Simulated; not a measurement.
The system is LaSb.

```xyz
2
Lattice="0.0000 3.2450 3.2450 3.2450 0.0000 3.2450 3.2450 3.2450 0.0000" Properties=species:S:1:pos:R:3 pbc="T T T"
La    0.0000    0.0000    0.0000
Sb    3.2450    3.2450    3.2450
```

Base run:

* Program: an electronic-structure code
* Functional: r2SCAN
* Potentials or basis: built-in PAW
* Cutoff: 500 eV
* Density cutoff: 2000 eV
* k mesh: 7 × 7 × 7
* Occupations: fermi-dirac, width 0.05 eV
* Spin: no spin polarisation

Its results: band gap on the k mesh none (metal or under the smearing width); pressure 2.0 GPa.

Q: The run is repeated on the same cell with these changes: functional from r2SCAN to LDA; cutoff from 500 eV to 420 eV; density cutoff from 2000 eV to 1680 eV. What comes out?

A: Band gap on the k mesh none (metal or under the smearing width); pressure -2.3 GPa.

Caveats: the PAW data sets come from PBE, with cores solved anew for the run's functional, which leaves a small shift of forces and pressure; the magnetic or orbital state may not be the lowest (some runs).

Not every run made on this cell is shown here.

Wall time of the runs with 2 atoms in the input: LDA band structure, 3.3 s on 2 threads of Intel Xeon Platinum 8488C (Sapphire Rapids); r2SCAN band structure, 22 s on 2 threads of AMD EPYC 7571. Each time covers all that its run computed. The hosts were shared with other jobs. The program was a development build.
